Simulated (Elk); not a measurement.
## RbBr under changes of volume

One of the cells (41.053 Å³/atom); the others are scaled copies at fixed shape and fractional positions:

```
Rb Br
1.0
     0.00000    3.44970    3.44970
     3.44970    0.00000    3.44970
     3.44970    3.44970    0.00000
Rb Br
1 1
Direct
  0.00000 0.00000 0.00000
  0.50000 0.50000 0.50000
```

```yaml
Program: Elk 11.2.3 (patched build)
Functional: PBE
Potentials_or_basis: APW+lo converged
rgkmax: 10
k_mesh: 7 × 7 × 7
Occupations: fermi-dirac, width 0.05 eV
Spin: no spin polarisation
```

| volume (Å³/atom) | energy over the lowest point (meV/atom) | gap on the mesh (eV) |
| --- | --- | --- |
| 37.833 | ? | ? |
| 38.638 | 21.94 | 4.47 |
| 39.443 | 14.19 | 4.42 |
| 41.053 | 4.10 | 4.32 |
| 41.858 | 1.37 | 4.27 |
| 42.663 | 0.00 | 4.22 |

**Question.** What does the run at 37.833 Å³/atom give?

**Answer.** Energy over the lowest point 31.79 meV/atom; gap on the mesh 4.53 eV.

Worked out: A Birch-Murnaghan fit of order 3 (a polynomial in V^(-2/3)) to the other rows has its minimum at 43.19 Å³/atom, just outside them, with B0 = V·E''(V) = 12.0 GPa and B' = 4.8. It gives 31.77 meV/atom at 37.833 Å³/atom, against the run's 31.79. A straight line through the other rows of the gap, of slope -2.52 eV per unit of ln V (its deformation potential), extrapolates to 4.52 eV, against the run's 4.53.

Energies are extrapolated to zero smearing.

Caveats: an odd mesh through Γ misses points on the zone boundary, where band edges often lie (some runs). Spin-orbit coupling on Br, Rb is left out.

Timing: 6 timed runs behind this (PBE equation of state; inputs of 2 atoms) took 31 to 35 s of wall time each (median 33 s), on 4 threads of Intel Xeon Platinum 8259CL (Skylake/Cascade Lake). Launch command: `OMP_NUM_THREADS=4 elk`. The hosts were shared with other jobs, which can slow a run.
